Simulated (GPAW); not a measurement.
MgO2, 12 atoms in the cell. The structure is cubic, space group Pa-3 (No. 205). Conventional cell: a = 4.829 Å, b = 4.829 Å, c = 4.829 Å, α = 90.00°, β = 90.00°, γ = 90.00°. Around Mg (site symmetry -3) lie 6 O at 2.07 Å. Around O (site symmetry 3) lie 1 O at 1.50 Å. The cell is a database's computed one.

| Item | Value |
| --- | --- |
| Program | GPAW 26.7.0 |
| Task | band structure |
| Functional | RPBE |
| Potentials or basis | the program's PAW data sets (release 1.2.1) made for this functional |
| Cutoff | 800 eV |
| Basis | pw |
| k mesh | 4 × 4 × 4 |
| Occupations | fermi-dirac, width 0.05 eV |
| Spin | no spin polarisation |
| Maxiter | 150 |
| Band path | GXMGRX,MR |
| Band points | 100 |

Potentials or basis: the program's PAW data sets (release 1.2.1) made for this functional, pw.

Command:

```bash
$ OMP_NUM_THREADS=1 python run.py
```

Hardware: 1 thread of AMD EPYC 9R45 96-Core Processor (Zen 5), on a shared host.

Task: How long does it take, and how much memory?

Result: It took 4.4 min on 1 thread of AMD EPYC 9R45 96-Core Processor (Zen 5), on a shared host, peak memory 1.5 GiB. Counts: scf iterations 18, plane waves 5832, bands 71, k points 14.
